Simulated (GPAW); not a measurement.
Runs of GPAW 26.7.0 on AlAs. Symmetry: F-43m, No. 216, cubic system. Conventional cell: a = 5.661 Å, b = 5.661 Å, c = 5.661 Å, α = 90.00°, β = 90.00°, γ = 90.00°. Around As (site symmetry -43m) lie 4 Al at 2.45 Å. Al (site symmetry -43m) is surrounded by 4 As at 2.45 Å. 

```tsv
task	level	potentials or basis	k mesh	cutoff (eV)	smearing	eigensolver	V0 of scaled cells (Å³/atom)	B0 (GPa)
equation of state	PBE+D3	GPAW PAW data sets (gpaw-data 1.2.1), pw	8 × 8 × 8	600	fermi-dirac 0.05 eV	-	(c)	71
equation of state	BLYP+D3	PAW data sets generated in the run's folder for this functional, pw	8 × 8 × 8	600	fermi-dirac 0.05 eV	davidson	23.47	68
equation of state	PBE+D3(BJ)	GPAW PAW data sets (gpaw-data 1.2.1), pw	8 × 8 × 8	600	fermi-dirac 0.05 eV	-	22.82	73
equation of state	revPBE+D4	the program's PAW data sets (release 1.2.1) made for this functional, pw	8 × 8 × 8	600	fermi-dirac 0.05 eV	-	(b)	(a)
equation of state	PBE+D4	GPAW PAW data sets (gpaw-data 1.2.1), pw	8 × 8 × 8	600	fermi-dirac 0.05 eV	-	22.81	74
```

Alike in all rows: no spin polarisation; cell as given.

Estimate the missing entries.

(a) 76; (b) 22.57; (c) 23.18.

Wall-clock times with 2 atoms in the input: BLYP+D3 equation of state, 66 s; PBE+D3 equation of state, 73 s; PBE+D3(BJ) equation of state, 73 s; PBE+D4 equation of state, 80 s; revPBE+D4 equation of state, 80 s. They ran on one thread of Arm Neoverse V1. Each time covers all that its run computed. The hosts were shared with other jobs, which can slow a run.
